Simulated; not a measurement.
This script for densities of the highest filled and lowest empty bands of GaN, space group F-43m with the program through its Python package holds a mistake.

`gan.vasp`
```text
GaN
1.0
   0.00000000    2.25350061    2.25350061
   2.25350061    0.00000000    2.25350061
   2.25350061    2.25350061    0.00000000
Ga N
1 1
Direct
   0.00000000    0.00000000    0.00000000
   0.75000000    0.75000000    0.75000000
```

The script, `gan.py`:
```python
'''Densities of the top valence and bottom conduction bands of GaN.'''

import itertools

import dft as az
from ase.io import read
import numpy as np


def main() -> None:
    atoms = read('gan.vasp', format='vasp')
    atoms.set_initial_charges([0.5] * len(atoms))
    crystal = az.Crystal.from_ase(atoms)

    setup = crystal.calculation()
    setup = setup.kpoints(7, center='gamma')
    setup = setup.scf(tolerance=1e-07)
    setup = setup.pseudopotentials('paw')
    setup = setup.basis(34 * az.Ry)
    setup = setup.functional('pbe')
    setup = setup.occupations('fixed')
    setup = setup.band_densities([('v1', 'v1'), ('c1', 'c1')])
    res = setup.run(threads=1)
    summary = res.report
    # share of each window within a sphere about each atom, summed on the grid
    cell = np.asarray(res.lattice.cell_ang)
    for names, window in zip([('v1', 'v1'), ('c1', 'c1')], res.band_densities().windows):
        density = window.outcome.density
        rho = density.channels[0].density_e_per_ang3
        axes = density.fft_grid_basis @ cell
        points = np.stack(np.meshgrid(*(np.arange(n) / n for n in rho.shape), indexing='ij'), axis=-1)
        print('bands', names, 'electrons', np.round(window.outcome.n_electrons, 3), 'peak', round(float(rho.max()), 3), 'e/A^3')
        for index, site in enumerate(res.lattice.sites):
            offset = points - np.asarray(site.position_ang) @ np.linalg.inv(axes)
            offset -= np.round(offset)
            distance = np.min([np.linalg.norm((offset + image) @ axes, axis=-1) for image in itertools.product((-1, 0, 1), repeat=3)], axis=0)
            print(f'   {index} {site.symbol:2s} {100 * rho[distance < 1.2].sum() / rho.sum():5.1f} % within 1.2 A')


if __name__ == '__main__':
    main()
```

```console
$ python gan.py
Traceback (most recent call last):
  File "gan.py", line 41, in <module>
    main()
    ~~~~^^
  File "gan.py", line 13, in main
    crystal = az.Crystal.from_ase(atoms)
  ...
dft.errors.InputError: Crystal.from_ase: the Atoms holds initial charges, the first 0.5 on atom 0, and a crystal holds none on an atom; clear them (atoms.set_initial_charges()) and state the electrons removed on the calculation, .charge(…)  [total_charge]
$ echo $?
1
```
(Library frames cut from the traceback.)

Find the fault and give the corrected script.

The fault: the ASE atoms carry initial charges, which from_ase refuses. Mended:

Script `gan.py`:
```python
'''Densities of the top valence and bottom conduction bands of GaN.'''

import itertools

import dft as az
from ase.io import read
import numpy as np


def main() -> None:
    atoms = read('gan.vasp', format='vasp')
    crystal = az.Crystal.from_ase(atoms)

    setup = crystal.calculation()
    setup = setup.kpoints(7, center='gamma')
    setup = setup.scf(tolerance=1e-07)
    setup = setup.pseudopotentials('paw')
    setup = setup.basis(34 * az.Ry)
    setup = setup.functional('pbe')
    setup = setup.occupations('fixed')
    setup = setup.band_densities([('v1', 'v1'), ('c1', 'c1')])
    res = setup.run(threads=1)
    summary = res.report
    # share of each window within a sphere about each atom, summed on the grid
    cell = np.asarray(res.lattice.cell_ang)
    for names, window in zip([('v1', 'v1'), ('c1', 'c1')], res.band_densities().windows):
        density = window.outcome.density
        rho = density.channels[0].density_e_per_ang3
        axes = density.fft_grid_basis @ cell
        points = np.stack(np.meshgrid(*(np.arange(n) / n for n in rho.shape), indexing='ij'), axis=-1)
        print('bands', names, 'electrons', np.round(window.outcome.n_electrons, 3), 'peak', round(float(rho.max()), 3), 'e/A^3')
        for index, site in enumerate(res.lattice.sites):
            offset = points - np.asarray(site.position_ang) @ np.linalg.inv(axes)
            offset -= np.round(offset)
            distance = np.min([np.linalg.norm((offset + image) @ axes, axis=-1) for image in itertools.product((-1, 0, 1), repeat=3)], axis=0)
            print(f'   {index} {site.symbol:2s} {100 * rho[distance < 1.2].sum() / rho.sum():5.1f} % within 1.2 A')


if __name__ == '__main__':
    main()
```

With that change:

Output of `python gan.py`:
```text
bands ('v1', 'v1') electrons [2.] peak 0.985 e/A^3
   0 Ga  20.3 % within 1.2 A
   1 N   76.9 % within 1.2 A
bands ('c1', 'c1') electrons [2.] peak 0.764 e/A^3
   0 Ga  28.2 % within 1.2 A
   1 N   36.8 % within 1.2 A
```

What to keep in mind:
- This cell is a computed structure, which may not be the phase found in nature.
- The windows are summed over all k-points with every state counted as full, the empty ones too; where a window cuts a degenerate level its bands share the weight. Values near the nuclei depend on the potentials. Spheres that overlap count density twice, so shares are no populations.
- It ran for 1.5 s on 1 thread of Arm Neoverse V2, with other jobs on the host, peak memory 0.38 GiB.

(Lines on the test bed's own set-up are left out of the output.)
